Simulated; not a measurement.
Cu3Sn: strain energy, fitted

Cu3Sn, Pmmn, a = 4.237 Å, b = 5.444 Å, c = 4.798 Å. The structure is a COD entry; whether it is the stable form wasn't checked. The program: PBEsol, PAW, 420 eV, Γ-centred 8×8×8 mesh on 8 atoms, Gaussian smearing 0.10 eV; no spin polarisation. Series: biaxial strain in the a-b plane, c and atoms relaxed; x is the strain in per cent. y is the free energy over the unstrained cell, V0 = 13.835 Å³/atom.

```
x (%) y (meV/atom)
 -3.0             ?
 -1.5          3.38
  0.0          0.00
  1.5          2.67
  3.0         10.58
```

Problem. Fit y = c2 x² + c3 x³ to the other rows, turn c2 into a modulus, and predict the missing energy.

Solution. Least squares on the rows shown. y = 1.373 x² − 0.06703 x³. In eV per unit strain² c2 is 13.73; M is the biaxial modulus (E = M V0 ε²): 13.73 × 160.2 / (13.835) = 159 GPa. At x = -3.0 the fit asked for gives 14.17 meV/atom. The run gave 14.87 meV/atom, so the fit is 0.70 meV/atom too low, 4.7 % of the span of the series, against an rms of 0.12 meV/atom on the fitted rows. The row lies outside the fitted range. With a term in x⁴ added, a fit to the same known rows (none to spare) predicts 16.26 meV/atom, which misses by about as much or more on the other side: the known rows don't fix the higher terms.

Wall times with 8 atoms in the input, where recorded: PBEsol single point, 34 s on 2 threads of Arm Neoverse V2; PBEsol cell relaxation (4 runs), 2 to 2.8 min each on 2 threads of Intel Xeon 6975P-C (Granite Rapids). Each time covers all that its run computed. The hosts were shared, so the times are rough. The program was a development build.
